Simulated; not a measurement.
Runs of the program on NiSb (Breithauptite). It takes space group P6_3/mmc (No. 194, hexagonal). Conventional cell: a = 3.928 Å, b = 3.928 Å, c = 5.120 Å, α = 90.00°, β = 90.00°, γ = 120.00°. Sb (site symmetry -6m2) is surrounded by 6 Ni at 2.60 Å. Ni (site symmetry -3m) has 2 Ni at 2.56 Å and 6 Sb at 2.60 Å as nearest neighbours.

| level | cutoff (eV) | pressure (GPa) | moment (μB) |
| --- | --- | --- | --- |
| PBE | 269 | (a) | 0.00 |
| PBEsol | 269 | -2.0 | 0.00 |
| r2SCAN | 269 | 0.1 | 0.00 |
| LDA | 270 | -5.5 | 0.00 |

Alike in all rows: task band structure; potentials or basis all-electron LAPW, scalar-relativistic; spin collinear, ferromagnetic start; cell as given; k mesh 8 × 8 × 5; smearing fermi-dirac 0.05 eV; basis error allowed 0.002 eV/atom.

Task: Estimate the missing entries.

Result: (a) 3.7.

Caveats: the starting moments weren't kept.

Timing: 4 timed runs behind this (inputs of 4 atoms) needed 30 to 46 s of wall time each, on 4 threads of Arm Neoverse V1. Of these: LDA band structure, 30 s; r2SCAN band structure, 46 s. This isn't a like-for-like benchmark. The hosts were shared, and the program was a development build.
